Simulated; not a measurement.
# Ir: how the settings move a single-point run

Aim: see which settings change the result for Ir, by how much, and at what cost.

Computed with an electronic-structure code (reference: DFT, PBE, all-electron LAPW, Dirac equation with spin-orbit coupling, unless a step's input says otherwise).

## Step 1: The structure to begin with

It takes space group Fm-3m (No. 225, cubic). Conventional cell: a = 3.839 Å, b = 3.839 Å, c = 3.839 Å, α = 90.00°, β = 90.00°, γ = 90.00°. Ir (site symmetry m-3m) has 12 Ir at 2.71 Å in its first shell of neighbours.

As a file:

```cif
data_structure
_symmetry_space_group_name_H-M 'P 1'
_symmetry_Int_Tables_number 1
_cell_length_a 2.7149
_cell_length_b 2.7149
_cell_length_c 2.7149
_cell_angle_alpha 60.000
_cell_angle_beta 60.000
_cell_angle_gamma 60.000
_cell_volume 14.15
loop_
_atom_site_label
_atom_site_type_symbol
_atom_site_fract_x
_atom_site_fract_y
_atom_site_fract_z
_atom_site_occupancy
Ir1 Ir 0.00000 0.00000 0.00000 1
```

## Step 2: Baseline

Input file input.yaml:

```yaml
crystal:
  lattice:
    - [0.0, 1.9197, 1.9197]
    - [1.9197, 0.0, 1.9197]
    - [1.9197, 1.9197, 0.0]
  atoms:
    - { symbol: Ir, position: [0.0, 0.0, 0.0] }
kpoints:
  mp_grid: { grid: [15, 15, 15] }
  band_path:
    path:
      - [0.0, 0.0, 0.0]
      - [0.5, 0.0, 0.5]
      - [0.625, 0.25, 0.625]
      - [0.375, 0.375, 0.75]
      - [0.0, 0.0, 0.0]
      - [0.5, 0.5, 0.5]
      - [0.5, 0.25, 0.75]
      - [0.5, 0.0, 0.5]
    npoints: 5
scf:
  occupations: { method: fermi_dirac, width: 0.05 }
hamiltonian:
  xc: pbe
  pseudopotentials: { kind: all_electron, lapw: { basis_error: 0.0005 } }
output:
  forces: true
  stress: true
  eigenvalues: true
magnetization:
  noncollinear: true
  spin_orbit: true
```

Command:

```bash
dft run input.yaml --threads 1 --pin off --max-ram 2048MiB --backend cpu --events-out ev --progress --plain --runs-dir out
```

## Step 3: Changed: dr2_threshold 1.0e-08, xc lda

Changes to input.yaml since step 2:

```diff
@@ -22,4 +22,5 @@
   occupations: { method: fermi_dirac, width: 0.05 }
+  convergence: { dr2_threshold: 1.0e-08 }
 hamiltonian:
-  xc: pbe
+  xc: lda
   pseudopotentials: { kind: all_electron, lapw: { basis_error: 0.0005 } }
```

Q: Predict the outcome of this session. Wanted: for each run, ending; energy change; pressure; gap; force.

The runs gave:

| run | ending | energy change | pressure (GPa) | gap (eV) | force (eV/Å) | cycles | time |
| --- | --- | --- | --- | --- | --- | --- | --- |
| reference | converged | - | 9.4 | 0.00 | 0.00 | 6 | 83 s |
| 1: dr2_threshold 1.0e-08, xc lda | converged | not comparable | -7.9 | 0.00 | 0.00 | 7 | 89 s |

Residual by cycle in the longest SCF loop of each run; runs are numbered as in the table. The quantity is the density residual dr2, in eV.

| cycle | reference | run 1 |
| --- | --- | --- |
| 1 | 0.0159 | 0.0152 |
| 2 | 0.00636 | 0.00563 |
| 3 | 0.00113 | 0.00101 |
| 4 | 8.6e-5 | 8.1e-5 |
| 5 | 7.1e-7 | 8.3e-7 |
| 6 | 8.7e-10 | 2.6e-9 |
| 7 | - | 7.3e-11 |

Total energies don't compare across a change of functional; the pressure goes from 9.4 to -7.9 GPa. At this fixed cell a lower pressure means that this functional prefers a smaller volume than the reference.

**Sources of the measured values.**

Iridium (fcc metal, Fm-3m): electronic spectra and dielectric response

Iridium is a face-centred cubic metal held together largely by a broad, partly filled 5d band that crosses the Fermi level, so its low-energy optical response joins free-carrier and interband parts. Reflectivity of a sputtered polycrystalline film on oxidised silicon at room temperature, analysed by Kramers–Kronig transformation and Drude–Lorentz fitting, gives a bound-charge dielectric constant at zero frequency of 48 ± 10 [3]. This excludes the Drude term and corresponds to the interband part of a calculated response. Because the crystal is cubic, the film gives the same optical information as a single crystal [3]. The interband absorption peaks include those at 1.0, 1.9, 3.1 and 4.2 eV; they are assigned to transitions from occupied to empty 5d bands with the help of a calculated density of states [3].

Valence-band photoemission on iridium powder places the d-band centre at −3.99 eV relative to the Fermi level [4]. The spectrum samples occupied states only, so a centre taken over the whole d band would lie higher.

The empty 5d states appear at the L₃ edge. The fitted white-line maximum of a powder at room temperature is at 11218.1 ± 0.1 eV [1], while the first derivative for a metal foil gives a threshold of 11215.8 eV [2]. The two mark different points of the edge and need not coincide.

For the metallic component of the 4f₇/₂ and 4f₅/₂ core levels, photoemission gives about 61.0 and 64.0 eV in an anodised Ir(Ni) film on glassy carbon [5], and 60.8 and 63.8 eV in a partly oxidised film grown by atomic layer deposition on NiO/Ni/ZrO₂/n-Si [6]. The spin-orbit splitting is 3.0 eV in both.

Sources

[1] "Spin-Orbit Coupling in Iridium-Based 5d Compounds Probed by X-ray Absorption Spectroscopy" (2012, arXiv:1205.6540)
[2] "Iridium Single Atoms to Nanoparticles: Nurturing the Local Synergy with Cobalt‐Oxide Supported Palladium Nanoparticles for Oxygen Reduction Reaction" (2024, doi:10.1002/advs.202404076)
[3] "Dielectric constants of Ir, Ru, Pt, and IrO2: Contributions from bound charges" (2006, arXiv:cond-mat/0607027)
[4] "Sub-10-nm-sized Au@AuxIr1−x metal-core/alloy-shell nanoparticles as highly durable catalysts for acidic water splitting" (2024, doi:10.1093/nsr/nwae056)
[5] "Oxygen Evolution Reaction at IrO2/Ir(Ni) Film Electrodes Prepared by Galvanic Replacement and Anodization: Effect of Precursor Ni Film Thickness" (2019, doi:10.3390/molecules24112095)
[6] "Atomically dispersed iridium catalysts on silicon photoanode for efficient photoelectrochemical water splitting" (2023, doi:10.1038/s41467-023-36335-0)

Of two timed runs behind this, the shorter took 83 s of wall time and the longer 89 s, on one thread of Intel Xeon Platinum 8559C (Emerald Rapids). The hosts were shared, so the times are rough. The program was a development build.
